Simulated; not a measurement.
The calculation used DFT PBE, scalar-relativistic, plane waves, PAW. Settings: cutoff 420 eV, Γ-centred meshes no coarser than 0.19 Å⁻¹ for metals and 0.3 Å⁻¹ for insulators (2π included), Gaussian smearing.

Temperature and zero-point effects are left out. Only the structures computed here compete, so a lower one can exist. The k mesh leaves about 4 meV/atom of noise in metals. No run is spin-polarised.

Task: Order these relaxed structures of SrSi6 by energy, lowest first, with the energy over the lowest of them.
A.

```
Sr Si
1.0
     2.23884   -5.15825    0.00000
     2.23884    5.15825    0.00000
     0.00000    0.00000   11.76674
Sr Si
2 12
Direct
  0.27374 0.72626 0.25000
  0.72626 0.27374 0.75000
  0.97762 0.02238 0.10073
  0.02238 0.97762 0.89927
  0.75351 0.24649 0.46196
  0.24649 0.75351 0.53804
  0.24649 0.75351 0.96196
  0.75351 0.24649 0.03804
  0.44139 0.55861 0.64788
  0.55861 0.44139 0.35212
  0.55861 0.44139 0.14788
  0.44139 0.55861 0.85212
  0.97762 0.02238 0.39927
  0.02238 0.97762 0.60073
```

B.

```
Sr Si
1.0
     5.81682    0.00000    0.00000
     0.00000    5.81682    0.00000
     0.00000    0.00000    5.81682
Sr Si
1 6
Direct
  0.00000 0.00000 0.00000
  0.50000 0.50000 0.19799
  0.50000 0.50000 0.80201
  0.19799 0.50000 0.50000
  0.80201 0.50000 0.50000
  0.50000 0.19799 0.50000
  0.50000 0.80201 0.50000
```

Result: A (0 meV/atom), B (698 meV/atom).

Run times: 4 of the runs behind this (PBE cell relaxation) needed 8.6 s to 6.2 min of wall time each, on one thread of Arm Neoverse N1 or Arm Neoverse V1 (where recorded). Launch command of the longest: `dft run input.yaml --threads 1 --pin off --max-ram 2560MiB --backend cpu --events-out ev --progress --plain --runs-dir out`. Some hosts were shared with other jobs. The program was a development build.
